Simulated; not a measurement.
CdS (started from an entry of an open crystallographic database) was put through the program (plane waves). The cell was relaxed with r2SCAN and then strained (uniaxial -4.56 % along z, other directions held), with the atoms relaxed again with r2SCAN; k points keep the names of the unstrained zone.

Structure:
```xyz
2
Lattice="0.0000 2.9392 2.8052 2.9392 0.0000 2.8052 2.9392 2.9392 0.0000" Properties=species:S:1:pos:R:3 pbc="T T T"
Cd    0.0000    0.0000    0.0000
S     1.4696    1.4696    1.4026
```

The log, with set-up remarks and timings taken out:
```
scf.n_extra_bands = 4 over 13 filled bands (N_el = 26.0): the run solves 17 bands
Crystal: 2 atoms, lattice volume = 48.468 Å³
Basis set: ecut = 420 eV, 925 PW (Γ)
Bands: 17, of which v1, the nominal top of the filled ones, is band 13 counted from 1 (12 counted from 0)
Symmetry: 8 space group operations
Space group: I-4m2 (ITA 119)
k-points: 59 of 512 (time reversal used)
preconditioner: auto → none  [insulator: Δε(μ)=1.101 eV  σ=0.020 eV  ℏωp=22.6 eV]
Free energy (F): -9157.778748 eV
Fermi energy:    7.881720 eV
--- Forces (eV/Å), atoms counted from 1 ---
  atom   1  Cd      0.00000      0.00000      0.00000
  atom   2  S       0.00000      0.00000      0.00000
--- Stress (GPa, compression-positive) ---
        4.204628       0.000000       0.000000
        0.000000       4.204628       0.000000
        0.000000       0.000000       4.805701
  P = ⅓ Tr σ = 4.4050 GPa (44.050 kbar)
--- Band table (eV; the first three rows and the last of 59) ---
  k-point 0: bands = […, -0.5442, -0.0631, -0.0404, 7.1976, 7.1976, 7.3288, 8.4345, 13.7705, 13.7705, 13.7887]
  k-point 1: bands = […, -0.5023, -0.0622, -0.0433, 6.2034, 7.0634, 7.1681, 9.2745, 13.5039, 13.9532, 14.0155]
  k-point 2: bands = […, -0.3107, -0.0501, -0.0425, 4.6997, 6.7610, 6.8989, 10.0697, 13.5024, 14.1882, 14.4244]
  k-point 58: bands = […, -0.1920, 0.0465, 0.4815, 3.3897, 5.1642, 5.1642, 10.6532, 11.3542, 16.8645, 18.0753]
```

bands.tsv, columns around the gap (it counts bands from 0):
```tsv
# k_distance	band_8	band_9	band_10	band_11	band_12	band_13	band_14	band_15	band_16
# fermi_ev = 7.881720
# [0, 0, 0] at k_distance = 0.000000
# [-0.5, -0.5, 0] at k_distance = 1.119923
# [-0.375, -0.375, 0.25] at k_distance = 1.497820
# [-0.375, 0, 0.375] at k_distance = 2.157673
# [0, 0, 0.5] at k_distance = 2.817525
# [-0.5, -0.25, 0.25] at k_distance = 3.591585
# levels_relative_to = fermi_ev
0.000	-7.945	-7.922	-0.684	-0.684	-0.553	0.553	5.889	5.889	5.907
1.120	-7.835	-7.400	-4.492	-2.718	-2.718	2.771	3.473	8.983	10.194
1.498	-7.881	-7.293	-4.579	-3.238	-2.348	3.414	4.711	8.072	8.342
2.158	-7.890	-7.341	-4.725	-3.272	-2.162	3.692	4.929	7.728	8.432
2.818	-7.883	-7.535	-5.170	-1.513	-1.329	2.390	6.180	6.552	6.912
3.592	-7.929	-7.259	-4.609	-2.984	-2.910	4.719	4.807	6.461	7.327
```
In order the rows are Γ, X, U, K, L, W.

Task: Write the input file that gave this output.

Result:
```yaml
crystal:
  # lattice and atoms as above
kpoints:
  mp_grid: { grid: [8, 8, 8] }
  band_path:
    path:
      - [0.0, 0.0, 0.0]
      - [-0.5, -0.5, 0.0]
      - [-0.375, -0.375, 0.25]
      - [-0.375, 0.0, 0.375]
      - [0.0, 0.0, 0.5]
      - [-0.5, -0.25, 0.25]
    npoints: 1
hamiltonian:
  xc: pbe
scf:
  occupations: { method: fermi_dirac, width: 0.02 }
  n_extra_bands: 4
output:
  forces: true
  stress: true
  eigenvalues: true
```
A single point prints forces and stress when the output block asks for them. Close relatives of this functional can't be ruled out from these lines alone. Keys that only write grids to files are left aside. Not every key shows in the log; this is the file that was used.

Command: `dft run input.yaml --threads 4 --pin off --max-ram 3686MiB --backend cpu --events-out ev --progress --plain --runs-dir out`.

Task: It took 1.6 s on 4 threads of Intel(R) Xeon(R) Platinum 8488C (Sapphire Rapids), on a shared host, load about 0.6 per core. What peak of host memory did it reach?

Result: About 0.41 GiB.

No spin polarisation and no zero-point or thermal motion.

The runs are scalar-relativistic, without spin-orbit coupling.
